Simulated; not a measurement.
# C: stiffness from a series of strains

```yaml
crystal:
  lattice:
    - [0.00000, 2.12700, 3.34800]
    - [1.22800, 0.00000, 3.34800]
    - [1.22800, 2.12700, 0.00000]
  atoms:
    - { symbol: C, position: [0.16667, 0.83333, 0.16667] }
    - { symbol: C, position: [0.83333, 0.16667, 0.83333] }
```

Atom numbers follow the list: C1, C2.

Conventional cell: a = 2.456 Å, b = 4.254 Å, c = 6.696 Å, α = 90.00°, β = 90.00°, γ = 90.00°. C (atom 1) has 3 C at 1.42 Å as nearest neighbours.

The cell is COD entry 9000046, as deposited and not checked against the literature; nothing was relaxed.

All numbers below come from DFT, PBEsol, all-electron LAPW, scalar-relativistic.

Settings: a Γ-centred 18×18×18 k mesh, Fermi–Dirac smearing of 0.05 eV, basis error target 0.25 meV/atom, no spin polarisation.

The strain is applied along the Cartesian axes of the cell as listed (the other components stay zero). Fractional coordinates are held (clamped ions).

σ is the change of stress from the unstrained cell, whose pressure is 1.39 GPa (positive in compression); in σ tension is positive, so slopes are stress–strain coefficients at that pressure. In a metal the k mesh adds noise.

Only quantities that a quadratic follows smoothly over the whole series are listed; rougher ones are left out.

```
εxx = εyy  σzz (GPa)  σxx (GPa)
  -0.0300       0.11     -44.25
  -0.0200       0.07     -28.10
  -0.0100       0.03     -13.39
   0.0000       0.00       0.00
   0.0200      -0.06      23.18
   0.0300      -0.08      33.15
```

Task: Fit the series and read off the stiffness at zero strain.

Result: Least-squares fits y = p0 + p1 x + p2 x² to the rows give σzz (GPa): p1 = -3.19, p2 = 19; σxx (GPa): p1 = 1290, p2 = -6200. So C13 + C23 = -3 GPa and C11 + C12 = 1287 GPa, for these axes.

Task: One run, at εxx = εyy = 0.0100, is withheld. Predict its row.

Result: The fits give -0.03, 12.29; the run gave -0.03, 12.16.

Cost: 7 timed runs behind this (inputs of 2 atoms) took 77 s to 2.1 min of wall time each (median 1.7 min), on one thread of Arm Neoverse V2 or Intel Xeon Platinum 8488C (Sapphire Rapids). Launch command: `dft run input.yaml --threads 1 --pin off --max-ram 3072MiB --backend cpu --events-out ev --progress --plain --runs-dir out`. The hosts were shared, so the times are rough. The program was a development build.
